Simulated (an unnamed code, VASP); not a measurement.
# Two plane-wave programs on Zn

```xyz
3
Lattice="0.0000 2.9647 2.9647 2.9647 0.0000 2.9647 2.9647 2.9647 0.0000" Properties=species:S:1:pos:R:3 pbc="T T T"
Zn    1.4824    1.4824    1.4824
Zn    4.4471    4.4471    4.4471
Zn    2.9647    2.9647    2.9647
```

Alike in both runs: functional PBE; k mesh 6 × 6 × 6; occupations gaussian, width 0.1 eV; no spin polarisation.

The unnamed code relaxed the structure, and its values are those at the end. VASP's run is a single point on that final structure, the one shown.

```csv
,VASP,unnamed code
version,VASP 6.6.1,unnamed code
potentials or method,"VASP PAW PBE potentials, release 64 (Zn)","scalar-relativistic, plane waves, PAW"
plane-wave cutoff (eV),520,420
valence electrons in the cell,36,36
```

The unnamed code gave:

```
gap on the k mesh at the Fermi level (eV) : none
pressure (GPa)                            : 0.0
```

Q: Which values does VASP return?

A: gap on the k mesh at the Fermi level (eV): none; pressure (GPa): 0.2.

A gap of «none» marks a metal or a gap that the smearing closes.

Time and hardware:

|  | unnamed code | VASP |
| --- | --- | --- |
| wall time | 2.9 s | not given |
| run on | 2 threads | 1 core |
| processor | AMD EPYC 7B13 (Zen 3) | AMD EPYC 9R45 (Zen 5) |
| launch command | `dft run input.yaml --threads 2 --pin off --max-ram 5120MiB --backend cpu --events-out ev --progress --plain --runs-dir out` | `mpirun -np 1 vasp_std > vasp.out` |

Each run was timed once on a host shared with other jobs, which can slow it. The unnamed code's time covers its whole relaxation, of 5 steps. The unnamed code was a development build. These times show the scale of the cost.
